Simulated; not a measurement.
Runs of the program on NiS. It takes space group P6_3/mmc (No. 194, hexagonal). The conventional cell has a = 3.425 Å, b = 3.425 Å, c = 5.340 Å, α = 90.00°, β = 90.00°, γ = 120.00°. Ni (site symmetry -3m) is surrounded by 6 S at 2.39 Å and 2 Ni at 2.67 Å. S (site symmetry -6m2) has 6 Ni at 2.39 Å as nearest neighbours.

| spin | fixed moment (μB) | pressure (GPa) | moment (μB) |
| --- | --- | --- | --- |
| collinear, ferromagnetic start | 3.0 | (a) | 3.00 |
| collinear, ferromagnetic start | 2.0 | -6.2 | 2.00 |
| collinear, program default start | 0.0 | -8.6 | 0.00 |
| collinear, ferromagnetic start | 2.5 | -4.7 | 2.50 |
| collinear, ferromagnetic start | 1.0 | (b) | 1.00 |
| collinear, ferromagnetic start | 1.5 | -7.2 | 1.50 |
| collinear, ferromagnetic start | 0.5 | -8.3 | 0.50 |
| collinear, ferromagnetic start | 4.0 | 1.2 | 4.00 |

Alike in all rows: task single point; level PBEsol; potentials or basis built-in PAW; cell as given; k mesh 8 × 8 × 4; cutoff (eV) 420; smearing fermi-dirac 0.05 eV.

Problem. Estimate the missing entries.

Solution. (a) -3.0; (b) -7.9.

Caveats: the total moment is fixed, so each spin has its own Fermi level; the PAW data sets come from PBE, with cores solved anew for the run's functional, which leaves a small shift of forces and pressure; the thresholds are loose for stress.

Timing: 8 timed runs behind this (PBEsol single point; inputs of 4 atoms) needed 0.7 to 1.3 s of wall time each (median 0.97 s), on 2 threads of AMD EPYC 9R45 (Zen 5). Launch command: `dft run input.yaml --threads 2 --pin off --max-ram 5632MiB --backend cpu --events-out ev --progress --plain --runs-dir out`. The hosts were shared, so the times are rough. The program was a development build.
